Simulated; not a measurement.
# ThTe (P4/mmm): notebook

Runs on ThTe. Level: PBE. Tasks: single point.

All numbers are computed with an electronic-structure code; they aren't measurements. Logs are shortened: lines on timing, memory, paths and dates and some standing lists are left out, and cuts for length are marked.

### 1 The cell of the first run

The structure is tetragonal, space group P4/mmm (No. 123). Conventional cell: a = 3.838 Å, b = 3.838 Å, c = 3.761 Å, α = 90.00°, β = 90.00°, γ = 90.00°. Th (site symmetry 4/mmm) has 8 Te at 3.30 Å and 2 Th at 3.76 Å as nearest neighbours. Te (site symmetry 4/mmm) is surrounded by 8 Th at 3.30 Å and 2 Te at 3.76 Å.

### 2 Single point, PBE (strained by -2 %)

Input file input.yaml:

```yaml
crystal:
  lattice:
    - [3.838, 0.0, 0.0]
    - [0.0, 3.838, 0.0]
    - [0.0, 0.0, 3.76124]
  atoms:
    - { symbol: Th, position: [0.5, 0.5, 0.5] }
    - { symbol: Te, position: [0.0, 0.0, 0.0] }
hamiltonian:
  xc: pbe
  pseudopotentials: { kind: paw }
kpoints:
  mp_grid: { grid: [7, 7, 7] }
scf:
  occupations: { method: fermi_dirac, width: 0.05 }
output:
  forces: true
  stress: true
  eigenvalues: true
```

Potentials or basis: built-in PAW.

On the command line:

```sh
dft run input.yaml --threads 2 --pin off --max-ram 5632MiB --backend cpu --events-out ev --progress --plain --runs-dir out
```

The log of the run:

```text
Warning: RAYON_NUM_THREADS=2 ignored (pool sized by the plan → 2); use --threads N
Engine: dft, aarch64-unknown-linux-gnu
Pseudopotentials: kind: paw
Pseudopotential: Th, paw, valence charge 12, recommended cutoff 420 eV (normal), Th.paw
Pseudopotential: Te, paw, valence charge 16, recommended cutoff 420 eV (normal), Te.paw
Functional definition: PBE
  parameter kappa = 0.804
  parameter beta = 0.06672455060314922
  exchange = pbe_x(kappa = kappa, mu = beta*pi^2/3)
  correlation = pbe_c(beta = beta)
Crystal: 2 atoms, lattice volume = 55.404 Å³
Basis set: ecut = 420 eV, 1061 PW (Γ), exchange–correlation on 54×54×54 points (8 copies of the dense FFT grid, shifted against one another)
Bands: 18, of which v1, the nominal top of the filled ones, is band 14 counted from 1 (13 counted from 0)
Symmetry: 16 space group operations
Space group: P4/mmm (ITA 123), of the structure as read, at distance tolerance 3.8e-5 Å
k-points: 40 of 343
Non-local potential: Th, projectors of the file, l = 0: 3, l = 1: 2, l = 2: 2, l = 3: 3
Non-local potential: Te, projectors of the file, l = 0: 2, l = 1: 2, l = 2: 2, l = 3: 2
PAW form: soft (Blöchl's): semilocal exchange-correlation on the pseudo side does not see the compensation charge
PAW one-centre angular grid: Th, 590 points (default); XC on 64 Gauss nodes
PAW one-centre angular grid: Te, 590 points (default); XC on 64 Gauss nodes
Initial density: superposition of atomic densities (neutral atoms: chi_scale 0, normalization atom), corrected by the library's trained network
Initial wavefunctions: pseudopotential atomic-orbital guess
Functional: x = pbe(κ = 0.804, μ = 0.2195149727645171), c = pbe(β = 0.06672455060314922)
SCF iter   1: F=—  HF=-20215.784392 eV  |F-HF|=—  |Δ(HF+E_count)|=         —  Δρ=5.01e-3  dr2=1.18e-2  ethr=1.77e-3  ⟨swp⟩=5.7  Hψ=3321  notcnv=0
preconditioner: auto → Kerker (q_TF=auto, 2.435 Å⁻¹)  [metal: Δε(μ)=0.080 eV  Ē_g=11.061 eV  σ=0.050 eV  W_gap=0.34  n_scr=18 (ndim 8)  ℏωp=20.0 eV  f_vac=0.000  D(μ)=1.18/eV (n_scr^D=6)]
SCF iter   2: F=—  HF=-20215.782644 eV  |F-HF|=—  |Δ(HF+E_count)|=   1.75e-3  Δρ=3.05e-3  dr2=4.63e-3  ethr=4.21e-5  ⟨swp⟩=2.3  Hψ=1535  notcnv=0
SCF iter   3: F=—  HF=-20215.782057 eV  |F-HF|=—  |Δ(HF+E_count)|=   5.87e-4  Δρ=4.69e-4  dr2=1.32e-4  ethr=1.65e-5  ⟨swp⟩=2.4  Hψ=1282  notcnv=0
SCF iter   4: F=—  HF=-20215.782037 eV  |F-HF|=—  |Δ(HF+E_count)|=   2.01e-5  Δρ=1.78e-4  dr2=2.13e-5  ethr=4.71e-7  ⟨swp⟩=2.1  Hψ=1165  notcnv=0
SCF iter   5: F=—  HF=-20215.782011 eV  |F-HF|=—  |Δ(HF+E_count)|=   2.67e-5  Δρ=5.16e-5  dr2=7.02e-7  ethr=7.61e-8  ⟨swp⟩=2.0  Hψ=926  notcnv=0
SCF iter   6: F=-20215.782011 eV  HF=-20215.782011 eV  |F-HF|=6.46e-8  |Δ(HF+E_count)|=   2.49e-7  Δρ=1.22e-5  dr2=8.10e-8  ethr=3.57e-10  ⟨swp⟩=8.1  Hψ=3985  notcnv=0
SCF 1 converged in 6 iterations: F = -20215.782011 eV  dr2 = 8.10e-8
SCF converged after 6 iterations
Free energy (F): -20215.782011 eV
Harris-Foulkes:  -20215.782011 eV  (|F-HF|=6.46e-8)
Internal energy: -20215.771183 eV  (E = F + TS)
E sigma→0 (E₀):  -20215.776597 eV
Entropy (-TS):   -0.010828 eV (-5.414 meV/atom)
Fermi energy:    16.093525 eV
--- Per-component energies (eV) ---
  E_band       = -167.993558
  E_kinetic    = 408.693649
  E_local      = -1329.417257  (includes V_loc(G=0)·N_el)
  E_nonlocal   = -151.611355
  E_hartree    = 808.104359
  E_xc         = -514.703998
  E_vxc        = -284.078053  (∫ρ·V_xc dr)
  E_paw        = -16711.870713  (= ΣΔE_a)
  E_vpaw       = -427.778052  (= ΣTr[D̂ρ^β])
  E_aug_tail   = -0.000186  (compensation charges beyond the density's cutoff)
  E_ewald      = -2724.965682
  E_smearing   = -0.010828  (= −TS)
  E_closure    = -0.000000  (closes the sum)
  Σ components = -20215.782011   (vs F -20215.782011, Δ=0.00e0)
--- Forces (eV/Å), atoms counted from 1 ---
  atom   1  Th     0.00000000     0.00000000     0.00000000
  atom   2  Te     0.00000000     0.00000000     0.00000000
  max |Σ_I F_I| component: 1.58e-30 eV/Å
--- Stress (GPa, compression-positive) ---
        2.207791       0.000000       0.000000
        0.000000       2.207791       0.000000
        0.000000       0.000000       4.551756
  P = ⅓ Tr σ = 2.9891 GPa (29.891 kbar)
--- Band table (eV; the first three rows and the last of 40) ---
  k-point 0: bands = ["-24.1658", "-21.6416", "-21.6372", "-21.6372", "-21.6362", "-21.6334", "-1.8623", "-1.8623", "-1.7843", "2.7033", "13.7477", "13.7769", "13.8375", "13.8375", "14.0559", "17.2421", "17.2421", "17.3081"]
  k-point 1: bands = ["-24.1576", "-21.6416", "-21.6378", "-21.6378", "-21.6361", "-21.6317", "-2.0366", "-1.8385", "-1.8385", "3.0138", "12.5044", "13.6646", "13.6646", "13.8809", "14.7459", "17.1621", "17.2129", "17.2129"]
  k-point 2: bands = ["-24.1393", "-21.6415", "-21.6389", "-21.6389", "-21.6360", "-21.6277", "-2.5250", "-1.7842", "-1.7842", "3.7122", "10.7046", "13.2683", "13.2683", "14.2510", "16.0853", "16.7446", "17.2217", "17.2217"]
  k-point 39: bands = ["-24.0638", "-21.6454", "-21.6419", "-21.6413", "-21.6254", "-21.6207", "-2.4135", "-2.3484", "-2.3376", "4.5538", "10.1094", "10.1307", "10.4769", "17.2212", "17.3037", "17.3091", "17.9487", "17.9814"]
```

Wall time 1.4 s (2 threads of Arm Neoverse V1, shared host); peak memory 0.35 GiB.

What came out:

* Free energy: -20215.7820 eV
* Pressure: 3.0 GPa
* Band gap on the k mesh: none (metal or under the smearing width)

Caveat: spin-orbit coupling is left out, which moves the levels of the heavy elements.

### 3 Single point, PBE (strained by -1 %)

Changes to input.yaml since step 2:

```diff
@@ -4,3 +4,3 @@
     - [0.0, 3.838, 0.0]
-    - [0.0, 0.0, 3.76124]
+    - [0.0, 0.0, 3.79962]
   atoms:
```

Potentials or basis: built-in PAW.

On the command line:

```sh
dft run input.yaml --threads 2 --pin off --max-ram 5632MiB --backend cpu --events-out ev --progress --plain --runs-dir out
```

It took 1.4 s on 2 threads of Arm Neoverse V1, shared host; peak memory 0.35 GiB.

Results (log left out):

```yaml
Free_energy: -20215.7949 eV
Pressure: 2.0 GPa
Band_gap_on_the_k_mesh: none (metal or under the smearing width)
```

Stress tensor (GPa, compression positive):
```
1.65 0.00 0.00
0.00 1.65 0.00
0.00 0.00 2.77
```

Levels at points of the mesh, in eV from the Fermi level:
```
           k point  band 10  band 11  band 12  band 13  band 14  band 15  band 16  band 17  band 18
(0.00, 0.00, 0.00)   -13.34    -2.30    -2.29    -2.22    -2.22    -2.12     1.14     1.14     1.18
```

Caveat: spin-orbit coupling is left out, which moves the levels of the heavy elements.
